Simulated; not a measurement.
**Y₄C₅: field gradients at two levels of theory**

Cell: a Materials Project structure (computed, not necessarily an observed phase).

Space group Pbam (No. 55); a = 6.5913, b = 11.9634, c = 3.6683 Å.

| site | Wyckoff | site symmetry | x | y | z |
| --- | --- | --- | --- | --- | --- |
| Y1 | 4g | ..m | 0.2563 | 0.5427 | 0.0000 |
| Y5 | 4h | ..m | 0.1076 | 0.8045 | 0.5000 |
| C9 | 2b | ..2/m | 0.5000 | 0.5000 | 0.5000 |
| C11 | 4g | ..m | 0.3619 | 0.7354 | 0.0000 |
| C15 | 4g | ..m | 0.4011 | 0.8442 | 0.0000 |

One atom of each set is listed.

First run. All values are calculated (DFT, PBE, plane waves and PAW, scalar-relativistic, 420 eV cutoff, Γ-centred 5×3×8 k-points, Fermi–Dirac smearing 0.05 eV), not measured.

```csv
site,V_zz (10²¹ V/m²),η
Y1,-6.57,0.37
Y5,6.79,0.89
C9,0.53,0.56
C11,-4.10,0.12
C15,-5.07,0.10
```

Second run. The same atoms and settings, except that the functional is PBEsol and the mesh is 5×3×9.

Task: What does the second run give?

Result: 

```json
{"site": "Y1", "V_zz": "-6.51", "η": "0.36", "change of V_zz": "+0.06"}
{"site": "Y5", "V_zz": "6.87", "η": "0.90", "change of V_zz": "+0.08"}
{"site": "C9", "V_zz": "0.54", "η": "0.51", "change of V_zz": "+0.01"}
{"site": "C11", "V_zz": "-4.13", "η": "0.11", "change of V_zz": "-0.03"}
{"site": "C15", "V_zz": "-5.07", "η": "0.11", "change of V_zz": "0.00"}
```

The largest change of V_zz is on Y5, from 6.79 to 6.87. In per cent, |V_zz| changes by -1 to +1 on Y, 0 to +1 on C (all sites that start above 2).

Without spin–orbit coupling (the program notes it for Y) the gradients can shift by some per cent, and by up to a factor of two, as the program warns.

Of two timed runs behind this (inputs of 18 atoms), the shorter took 79 s of wall time and the longer 84 s, on one thread of Arm Neoverse V1. Launch command: `dft run input.yaml --threads 1 --pin off --max-ram 2560MiB --backend cpu --events-out ev --progress --plain --runs-dir out`. The hosts were shared, and the program was a development build.
